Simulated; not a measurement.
Runs of the program on AlBW. It takes space group Cmcm (No. 63, orthorhombic). The conventional cell has a = 3.206 Å, b = 13.917 Å, c = 3.104 Å, α = 90.00°, β = 90.00°, γ = 90.00°. Around W (site symmetry m2m) lie 6 B at 2.36 Å and 4 Al at 2.70 Å. Al (site symmetry m2m) is surrounded by 1 B at 2.30 Å and 4 Al at 2.63 Å. B (site symmetry m2m) is surrounded by 2 B at 1.83 Å. The cell comes from a database or a generator and needn't be the stable form of this composition.

```tsv
task	level	potentials or basis	cell	k mesh	cutoff (eV)	points for each segment of the path	mesh quality	gap on the mesh (eV)	pressure (GPa)	largest force (eV/Å)
band structure	PBE	PseudoDojo standard (PBE files) with NC	as given	9 × 9 × 9	1116	14	not flagged	none	(a)	0.10
single point	PBE	built-in PAW	as given	3 × 3 × 3	420	-	coarse	none	(b)	0.15
relaxation of cell and atoms	BLYP	built-in PAW	relaxed	9 × 9 × 9	420	-	not flagged	none	0.0	-
band structure	PBEsol	built-in PAW	as given	9 × 9 × 9	420	14	not flagged	none	-1.6	0.16
```

Alike in all rows: no spin polarisation; smearing fermi-dirac 0.05 eV.

**Question.** Estimate the missing entries.

**Answer.** (a) 3.7; (b) 5.2.

Caveats: some runs use coarse meshes; spin-orbit coupling is left out, which moves the levels of the heavy elements (some runs); the PAW data sets come from PBE, with cores solved anew for the run's functional, which leaves a small shift of forces and pressure (some runs); the plane-wave basis is chosen anew once the cell has moved, so the energies of steps on either side of that aren't comparable (some runs).

A k mesh can miss the band edges, and the runs leave out spin-orbit coupling on W.

A gap of «none» marks a metal or a gap under the smearing width.

Wall-clock times with 6 atoms in the input: PBE single point, 0.84 s; PBEsol band structure, 14 s; BLYP cell relaxation, 54 s; PBE band structure, 55 s. They ran on 2 threads of Arm Neoverse V2. Launch command: `dft run input.yaml --threads 2 --pin off --max-ram 5632MiB --backend cpu --events-out ev --progress --plain --runs-dir out`. Each time covers all that its run computed. The hosts were shared with other jobs. The program was a development build.
